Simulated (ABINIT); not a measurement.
MgTe:

```xyz
2
Lattice="0.0000 2.9724 2.9724 2.9724 0.0000 2.9724 2.9724 2.9724 0.0000" Properties=species:S:1:pos:R:3 pbc="T T T"
Te    2.9724    2.9724    2.9724
Mg    0.0000    0.0000    0.0000
```

The cell comes from a database or a generator and needn't be the stable form of this composition.

Base run:

| Quantity | Value |
| --- | --- |
| Program | ABINIT 10.8.3 (patched build) |
| Functional | r2SCAN |
| Potentials or basis | JTH PAW PBE v2.0 |
| Cutoff | 626 eV |
| k mesh | 8 × 8 × 8 |
| Occupations | fermi-dirac, width 0.05 eV |
| Spin | no spin polarisation |

Its results: band gap on the k mesh 0.95 eV, indirect (least direct gap 2.81 eV); pressure 0.2 GPa.

Problem. The run is repeated on the same cell with these changes: functional from r2SCAN to PBEsol; cutoff from 626 eV to 517 eV; fine-grid cutoff from 1224.51 eV to 1034.03 eV. What comes out?

Solution. Band gap on the k mesh 0.39 eV, indirect (least direct gap 2.12 eV); pressure -1.1 GPa.

Caveats: the PAW data sets were made with another functional, which shifts forces and pressure a little; spin-orbit coupling is left out, which moves the levels of the heavy elements.

Wall time of the runs with 2 atoms in the input: PBEsol band structure, 51 s; r2SCAN band structure, 4.3 min. They ran on one thread of Arm Neoverse V2. Launch command: `abinit run.abi > log 2>&1`. Each time covers all that its run computed. The hosts were shared with other jobs.
